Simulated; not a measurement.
# CdS (Hawleyite): band structure with r2SCAN

Crystal: CdS (Hawleyite).

```
Cd S
1.0
     0.00000    2.91650    2.91650
     2.91650    0.00000    2.91650
     2.91650    2.91650    0.00000
Cd S
1 1
Cartesian
  0.0000 0.0000 0.0000
  4.3748 4.3748 4.3748
```

* Program: an electronic-structure code
* Task: band structure
* Functional: r2SCAN
* Potentials or basis: all-electron LAPW, scalar-relativistic
* Cutoff: 246 eV (chosen from the basis error)
* Basis error allowed: 0.001 eV/atom
* k mesh: 8 × 8 × 8
* Occupations: fermi-dirac, width 0.05 eV
* Spin: no spin polarisation

The pressure is 1.5 GPa, the band gap on the k mesh is 1.60 eV, direct and the band gap along the path is 1.60 eV, direct.

Levels at the corners of the path, in eV from the valence-band top:
| point | band 14 | band 15 | band 16 | band 17 | band 18 | band 19 | band 20 | band 21 |
| --- | --- | --- | --- | --- | --- | --- | --- | --- |
| Γ | -7.49 | 0.00 | 0.00 | 0.00 | 1.60 | 7.07 | 7.07 | 7.07 |
| X | -7.03 | -3.97 | -1.92 | -1.92 | 3.86 | 4.77 | 9.76 | 11.56 |
| W | -6.85 | -3.90 | -2.30 | -2.24 | 5.73 | 5.97 | 7.80 | 8.42 |
| K | -6.90 | -3.94 | -2.58 | -1.56 | 4.61 | 5.89 | 8.94 | 9.59 |
| Γ | -7.49 | 0.00 | 0.00 | 0.00 | 1.60 | 7.07 | 7.07 | 7.07 |
| L | -7.10 | -4.45 | -0.76 | -0.76 | 3.49 | 7.47 | 7.47 | 7.89 |
| U | -6.90 | -3.94 | -2.58 | -1.56 | 4.61 | 5.89 | 8.94 | 9.59 |
| W | -6.85 | -3.90 | -2.30 | -2.24 | 5.73 | 5.97 | 7.80 | 8.42 |

Wall time 36 s on 1 thread of Intel(R) Xeon(R) Processor @ 2.50GHz (Skylake/Cascade Lake), with other jobs on the host, peak memory 0.36 GiB.

r2SCAN opens gaps a little over a GGA but as a rule still falls short of measured ones.
